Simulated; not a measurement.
**LiSiNO: field gradients at two levels of theory**

Cell: a Materials Project structure (computed, not necessarily an observed phase), atoms as given.

Space group Pca2_1 (No. 29); a = 5.1810, b = 6.3407, c = 4.7424 Å.

| site | Wyckoff | site symmetry | x | y | z |
| --- | --- | --- | --- | --- | --- |
| Li | 4a | 1 | 0.5969 | 0.3869 | 0.9994 |
| Si | 4a | 1 | 0.4191 | 0.1208 | 0.5109 |
| N | 4a | 1 | 0.3913 | 0.0856 | 0.1469 |
| O | 4a | 1 | 0.0404 | 0.6552 | 0.5927 |

One atom of each set is listed.

First run. Computed with an electronic-structure code: DFT, PBE, plane waves and PAW, scalar-relativistic, 420 eV cutoff, Γ-centred 5×4×5 k-points, Fermi–Dirac smearing 0.02 eV.

| site | V_zz (10²¹ V/m²) | η |
| --- | --- | --- |
| Li | 0.16 | 0.41 |
| Si | -2.59 | 0.21 |
| N | -3.59 | 0.02 |
| O | 4.38 | 0.18 |

Second run. The same atoms and settings, except that the functional is r2SCAN and the cutoff is 500 eV.

Question: What does the second run give?

Answer: 

```json
{"site": "Li", "V_zz": "0.16", "η": "0.39", "change of V_zz": "0.00"}
{"site": "Si", "V_zz": "-2.62", "η": "0.19", "change of V_zz": "-0.03"}
{"site": "N", "V_zz": "-3.60", "η": "0.01", "change of V_zz": "-0.01"}
{"site": "O", "V_zz": "4.36", "η": "0.18", "change of V_zz": "-0.02"}
```

No V_zz moves by more than 0.03. In per cent, |V_zz| changes by +1 on Si, 0 on N, 0 on O (all sites that start above 0.5).

With these PAW files V_zz is typically within 2 to 3 % of all-electron values, but misses above 10 % occur on Li.
For the first run: At this cell the PBE pressure is 5 GPa, so with PBE the cell would grow if it were relaxed. The entry's cell may itself be off. The largest force is 0.4 eV/Å, so the atoms aren't at the calculated equilibrium and relaxing them would move these values.

Time and hardware: of two timed runs behind this (inputs of 16 atoms), the shorter needed 14 s of wall time and the longer 25 s, on one thread of Intel Xeon 6975P-C (Granite Rapids). Launch command: `dft run input.yaml --threads 1 --pin off --max-ram 2560MiB --backend cpu --events-out ev --progress --plain --runs-dir out`. The hosts were shared, and the program was a development build.
